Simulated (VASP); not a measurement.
Crystal: LaP.

```
La P
1.0
     0.00000    3.01250    3.01250
     3.01250    0.00000    3.01250
     3.01250    3.01250    0.00000
La P
1 1
Direct
  0.00000 0.00000 0.00000
  0.50000 0.50000 0.50000
```

| Quantity | Value |
| --- | --- |
| Program | VASP 6.6.1 |
| Task | single point |
| Functional | PBE |
| Potentials or basis | VASP PAW PBE potentials, release 64 (La, P) |
| Cutoff | 520 eV |
| k mesh | 8 × 8 × 8 |
| Occupations | fermi-dirac, width 0.05 eV |
| Spin | no spin polarisation |

On this cell: pressure 0.9 GPa; largest force zero by symmetry; band gap on the k mesh none (metal or under the smearing width).

The same run follows on a disturbed copy (atoms moved at random, drawn with an rms of 0.05 Å):

```xyz
2
Lattice="0.0000 3.0125 3.0125 3.0125 0.0000 3.0125 3.0125 3.0125 0.0000" Properties=species:S:1:pos:R:3 pbc="T T T"
La   -0.0268    0.0263    0.0151
P     3.0253    2.9864    2.9731
```

Q: What changes?

A: The energy (extrapolated to zero smearing) moves by +3.9 meV/atom; pressure 1.0 GPa; largest force 0.204 eV/Å; band gap on the k mesh 0.05 eV, indirect (least direct gap 0.24 eV).

Forces on the atoms (eV/Å):
```
La   0.093 -0.126 -0.131
P   -0.093  0.126  0.131
```

Stress tensor (GPa, compression positive):
```
 0.93  0.05  0.06
 0.05  1.03 -0.07
 0.06 -0.07  1.05
```

Caveats: spin-orbit coupling is left out, which moves the levels of the heavy elements (some runs).

A k mesh can miss the band edges.

Of two timed runs behind this (PBE single point; inputs of 2 atoms), the shorter took 18 s of wall time and the longer 97 s, on one MPI rank of Intel Xeon Platinum 8559C (Emerald Rapids). Launch command: `mpirun -np 1 vasp_std > vasp.out`. The hosts were shared with other jobs.
